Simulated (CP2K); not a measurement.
The system is YZn.

```
Y Zn
1.0
     3.56000    0.00000    0.00000
     0.00000    3.56000    0.00000
     0.00000    0.00000    3.56000
Y Zn
1 1
Direct
  0.00000 0.00000 0.00000
  0.50000 0.50000 0.50000
```

Program: CP2K 2026.2. Alike in all runs: task single point; potentials or basis POTENTIAL_UZH Y GTH-PBE-q11, Zn GTH-PBE-q12; TZVP-MOLOPT-PBE-GTH basis; no spin polarisation; cell as given; k mesh 8 × 8 × 8; smearing fermi-dirac 0.05 eV.

Task: Order these runs on this cell by their pressure, lowest first.
A. level TPSS
B. level PBE
C. level LDA

Result: C (-4.0 GPa), A (-0.5 GPa), B (1.2 GPa).

Caveats: the basis of atomic orbitals isn't converged, which shifts pressures, moduli and gaps; the potentials were made for another functional, which shifts forces and pressure (some runs).

Wall times with 2 atoms in the input: LDA single point, 95 s; PBE single point, 1.8 min; TPSS single point, 3.3 min. They ran on one thread of Arm Neoverse V2. This isn't a like-for-like benchmark. The hosts were shared with other jobs, which can slow a run.
